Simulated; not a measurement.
Input and output of a single-point calculation on SrHfO₃ (Pm-3m) from a database structure (DDH-PBE0). Cell and atoms come from a relaxation with r2SCAN.

Input (YAML):
```yaml
crystal:
  lattice:
    - [4.1180609414, 0.0, 0.0]
    - [0.0, 4.1180609414, 0.0]
    - [0.0, 0.0, 4.1180609414]
  atoms:
    - { symbol: Sr, position: [0.5, 0.5, 0.5] }
    - { symbol: Hf, position: [0.0, 0.0, 0.0] }
    - { symbol: O, position: [0.0, 0.5, 0.0] }
    - { symbol: O, position: [0.0, 0.0, 0.5] }
    - { symbol: O, position: [0.5, 0.0, 0.0] }
  host: atoms
kpoints:
  mp_grid: { grid: [4, 4, 4] }
  band_path:
    path: [[0.0, 0.0, 0.0], [0.0, 0.5, 0.0], [0.5, 0.5, 0.0], [0.5, 0.5, 0.5]]
    npoints: 1
hamiltonian:
  xc:
    exchange: pbe
    correlation: pbe
    exx: { coeff: inverse_dielectric }
scf:
  occupations: { method: fixed }
  n_extra_bands: 5
output:
  forces: true
  stress: true
  eigenvalues: true
  write_density: true
  write_potential: true
  elf: true
  volumetric_format: npy
```

Q: What wall time did it need on 1 × NVIDIA H100 80GB HBM3 with 2 threads of AMD EPYC 7R13 Processor (Zen 3) (shared host), and what peak of host memory did it reach?

A: About 80 s, with a peak of 2.1 GiB.

What the program printed (shortened):
```
Functional definition: unnamed
ε∞ on k-mesh 4×4×4 of a primitive cell: xx 4.3929, yy 4.3929, zz 4.3929; 3/Tr ε∞, of that cell with its empty space = 0.22764196529752462
Crystal: 5 atoms, lattice volume = 69.836 Å³
Basis set: ecut = 420 eV, 1357 PW (Γ)
Bands: 32, of which v1, the nominal top of the filled ones, is band 27 counted from 1 (26 counted from 0)
Symmetry: 48 space group operations
Space group: Pm-3m (ITA 221)
k-points: 10 of 64
[warm-up without exact exchange]
SCF 1 stopped early in 2 iterations: F = -20976.918717 eV  dr2 = 6.48e-4
[exact exchange on]
Exchange kernel: α = 0.2276, full range, Wigner–Seitz truncation, v(0) = 9299.2601 eV·Å³, q-mesh 4×4×4
SCF 2 stopped early in 7 iterations: F = -20977.216774 eV  dr2 = 1.21e-5
hybrid outer 1: dexx = +2.520e-2 eV, tail = 7.84e-4 eV
SCF 3 converged in 4 iterations: F = -20977.216420 eV  dr2 = 2.38e-9
hybrid outer 2: dexx = +2.408e-6 eV, tail = 1.65e-7 eV, Δε = 8.76e-3 eV
SCF 4 converged in 2 iterations: F = -20977.216420 eV  dr2 = 2.14e-10
hybrid outer 3: dexx = +1.264e-9 eV, tail = 6.98e-10 eV, Δε = 2.25e-4 eV, ΔF = 3.48e-26 eV/Å
Free energy (F): -20977.216420 eV
Fermi energy:    9.641551 eV
--- Per-component energies (eV) ---
  E_band       = -258.337808
  E_kinetic    = 1193.590449
  E_local      = -8254.174093
  E_nonlocal   = -913.104497
  E_hartree    = 3635.650693
  E_xc         = -550.005657
  E_vxc        = -564.113597
  E_exx        = -200.263419
  E_paw        = -10031.679779
  E_vpaw       = 1408.682185
  E_ewald      = -5857.860285
  E_core_change = 0.622734
--- Stress (GPa, compression-positive) ---
        0.478785       0.000000       0.000000
        0.000000       0.478785       0.000000
        0.000000       0.000000       0.478785
  P = ⅓ Tr σ = 0.4788 GPa (4.788 kbar)
```

Levels at the listed points, from bands.tsv (eV from the Fermi energy, bands near the gap, counted from 0):
```tsv
# k_distance	band_22	band_23	band_24	band_25	band_26	band_27	band_28	band_29	band_30
# fermi_ev = 9.641551
# [0, 0, 0] at k_distance = 0.000000
# [0, 0.5, 0] at k_distance = 0.762882
# [0.5, 0.5, 0] at k_distance = 1.525763
# [0.5, 0.5, 0.5] at k_distance = 2.288645
# levels_relative_to = fermi_ev
0.000	-1.040	-1.040	-0.278	-0.278	-0.278	5.902	5.902	5.902	6.712
0.763	-2.176	-2.176	-1.704	-0.504	-0.504	6.511	8.720	8.889	8.942
1.526	-2.561	-1.510	-1.510	-1.043	-0.073	8.851	8.851	9.017	9.331
2.289	-3.714	-3.714	0.000	0.000	0.000	8.422	8.422	8.422	10.704
```
In order the rows are Γ, X, M, R.

Planar averages along the third cell vector, from rho_z.tsv and v_z.tsv (valence density with its augmentation; electrostatic potential energy of an electron, of which only differences have a meaning):
```
z (Å)  ρ (e/Å³)  v_es (eV)
 0.00     2.414       0.43
 0.27     1.791       2.32
 0.55     0.763       6.96
 0.82     0.265      10.76
 1.10     0.178      11.52
 1.37     0.294       9.56
 1.65     0.547       3.45
 1.92     0.754      -2.08
 2.06     0.782      -2.92
 2.33     0.672       0.25
 2.61     0.410       6.83
 2.88     0.215      11.00
 3.16     0.189      11.41
 3.43     0.442       9.39
 3.71     1.241       4.39
 3.98     2.240       0.92
```

With DDH-PBE0 the valence top lies at R and the conduction bottom at Γ, 5.90 eV higher; the smallest vertical gap, at Γ, is 6.18 eV. The fraction of exact exchange came out as 0.228. The mean stress, +0.5 GPa, is small, and the program warns that its thresholds are loose for a hybrid's stress.

Spin-unpolarised throughout; all numbers are computed.

No spin-orbit coupling is included; it can move band edges with weight on the heavy atoms by tenths of an eV.

The meshes of the hybrids are coarse, so their gaps aren't converged to the digits shown.
